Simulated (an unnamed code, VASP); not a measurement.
# One calculation of SnGe3, two programs

The input INCAR:

```
  PREC = Accurate
  ENCUT = 520
  EDIFF = 1E-7
  ISMEAR = -1
  SIGMA = 0.05
  LREAL = False
  LASPH = True
  NELM = 80
  ALGO = Normal
  ISIF = 2
  LWAVE = False
  LCHARG = False
  GGA = PE
  NBANDS = 36
```

The input KPOINTS:

```
regular mesh
0
Gamma
  9 9 9
```

POSCAR

```
SnGe3
1.0
   -2.1374588484      2.1374588484      4.3588270837
    2.1374588484     -2.1374588484      4.3588270837
    2.1374588484      2.1374588484     -4.3588270837
Sn Ge
1 3
Direct
    0.0000000000      0.0000000000      0.0000000000
    0.5000000000      0.5000000000      0.0000000000
    0.2500000000      0.7500000000      0.5000000000
    0.7500000000      0.2500000000      0.5000000000
```

Contents of input.yaml:

```yaml
crystal:
  lattice:
    - [-2.1374588484, 2.1374588484, 4.3588270837]
    - [2.1374588484, -2.1374588484, 4.3588270837]
    - [2.1374588484, 2.1374588484, -4.3588270837]
  atoms:
    - { symbol: Sn, position: [0.0, 0.0, 0.0] }
    - { symbol: Ge, position: [0.5, 0.5, 0.0] }
    - { symbol: Ge, position: [0.25, 0.75, 0.5] }
    - { symbol: Ge, position: [0.75, 0.25, 0.5] }
hamiltonian:
  xc: pbe
  pseudopotentials: { kind: paw }
kpoints:
  mp_grid: { grid: [9, 9, 9] }
scf:
  occupations: { method: fermi_dirac, width: 0.05 }
output:
  forces: true
  stress: true
  eigenvalues: true
```

Change from the starting cell: volume scaled by 0.94.

Alike in both runs: task single point; functional PBE; k mesh 9 × 9 × 9; occupations fermi-dirac, width 0.05 eV; no spin polarisation.

```csv
,VASP,unnamed code
version,VASP 6.6.1,unnamed code
potentials or method,"VASP PAW PBE potentials, release 64 (Sn_d, Ge_d)",unnamed-code PAW
plane-wave cutoff (eV),520,420
valence electrons in the cell,56,56
```

```tsv
	VASP	unnamed code	unnamed code less VASP
gap on the k mesh at the Fermi level (eV)	none	none	-
pressure (GPa)	5.8	5.8	0.00
largest component of the traceless stress (GPa)	0.61	0.61	-0.003
```

A gap of «none» marks a metal or a gap that the smearing closes.

Run times:

- unnamed code: 9.4 s of wall time on 2 threads of an Intel Xeon at 2.5 GHz (Skylake/Cascade Lake), started by `dft run input.yaml --threads 2 --pin off --max-ram 5120MiB --backend cpu --events-out ev --progress --plain --runs-dir out`.

Each time is that of a single run on a shared host, so it is rough. A time includes anything else that the run computed. The unnamed code was a development build.
